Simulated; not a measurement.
Free-standing chains of the atoms of AgBr, named by their start (strip: triangular double chain, ladder: square double chain); atoms and period are relaxed, and energies count from relaxed bulk AgBr (F-43m, not its usual structure, 31.43 Å³/atom, gap on the mesh 1.13 eV).

The calculation used DFT PBE, scalar-relativistic, plane waves, PAW.

Cutoff 420 eV, Gaussian smearing of 0.05 eV, energies at zero smearing, symmetry of each start kept, collinear spin where a moment is listed.

| start | atoms | k mesh | excess energy (eV per host atom) | period (Å) | gap on the mesh (eV) | highest filled level or Fermi level under vacuum (eV) |
| --- | --- | --- | --- | --- | --- | --- |
| linear chain | 2 | 1×1×13 | 0.288 | 4.968 | 2.47 | 6.40 |
| dimerised chain | 2 | 1×1×13 | 0.288 | 4.968 | 2.47 | 6.40 |
| zigzag chain | 2 | 1×1×15 | 0.260 | 4.772 | 2.91 | 6.41 |
| ladder chain | 4 | 1×1×13 | 0.128 | 4.678 | 1.77 | - |
| strip chain* | 2 | 1×1×25 | 0.260 | 4.774 | 2.90 | 6.40 |

Zero in every row: size of the moment (μB per cell).

* ends far from its start.

An odd mesh misses points on the zone edge, so a gap read on it can be too wide.

Each run keeps its start's symmetry and one magnetic start, so lower states can exist. Rows stand on unlike meshes and boxes, so starts that end alike can differ by a few hundredths of an eV per atom.

Time and hardware: 6 timed runs behind this (PBE cell relaxation; inputs of 2 to 4 atoms) took 7.7 s to 6.2 min of wall time each (median 55 s), on 2 threads of Arm Neoverse V1. Launch command: `dft run input.yaml --threads 2 --pin off --max-ram 5120MiB --backend cpu --events-out ev --progress --plain --runs-dir out`. The machines were shared with other jobs. The program was a development build.
